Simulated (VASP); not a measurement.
**LaN under changes of volume**

One of the cells (16.759 Å³/atom); the others are scaled copies at fixed shape and fractional positions:

```
La N
1.0
     4.34967    0.00000    0.00000
     0.00000    4.34967    0.00000
     0.00000    0.00000    3.54313
La N
2 2
Direct
  0.00000 0.50000 0.71425
  0.50000 0.00000 0.28575
  0.00000 0.00000 0.00000
  0.50000 0.50000 0.00000
```

The cell comes from a database or a generator and needn't be the stable form of this composition.

| Item | Value |
| --- | --- |
| Program | VASP 6.6.1 |
| Functional | LDA |
| Potentials or basis | VASP PAW LDA potentials, release 64 (La, N) |
| Cutoff | 520 eV |
| k mesh | 6 × 6 × 6 |
| Occupations | gaussian, width 0.02 eV |
| Spin | no spin polarisation |

```csv
volume (Å³/atom),energy over the lowest point (meV/atom),pressure (GPa),gap on the mesh (eV),largest force (eV/Å)
16.088,?,?,?,?
16.424,3.23,2.9,1.18,0.251
16.759,0.00,0.1,1.19,0.010
17.094,2.36,-2.4,1.20,0.214
17.429,9.75,-4.7,1.21,0.423
```

Task: What does the run at 16.088 Å³/atom give?

Result: Energy over the lowest point 12.64 meV/atom; pressure 6.0 GPa; gap on the mesh 1.16 eV; largest force 0.509 eV/Å.

Worked out: A Birch-Murnaghan fit of order 2 (a polynomial in V^(-2/3)) to the other rows has its minimum at 16.78 Å³/atom with B0 = V·E''(V) = 133 GPa at fixed shape and positions, which overstates the stiffness. It gives 12.65 meV/atom at 16.088 Å³/atom, against the run's 12.64, and -dE/dV = 6.1 GPa, against 6.0. A straight line through the other rows of the gap, of slope 0.505 eV per unit of ln V, extrapolates to 1.17 eV, against the run's 1.16.

Energies are extrapolated to zero smearing.

Caveats: spin-orbit coupling is left out, which moves the levels of the heavy elements.

A mesh can miss the band edges.

Timing: 5 timed runs behind this (LDA equation of state; inputs of 4 atoms) needed 46 to 59 s of wall time each (median 55 s), on 2 MPI ranks of AMD EPYC 7R43 (Zen 3). Launch command: `mpirun -np 2 vasp_std > vasp.out`. The hosts were shared with other jobs, which can slow a run.
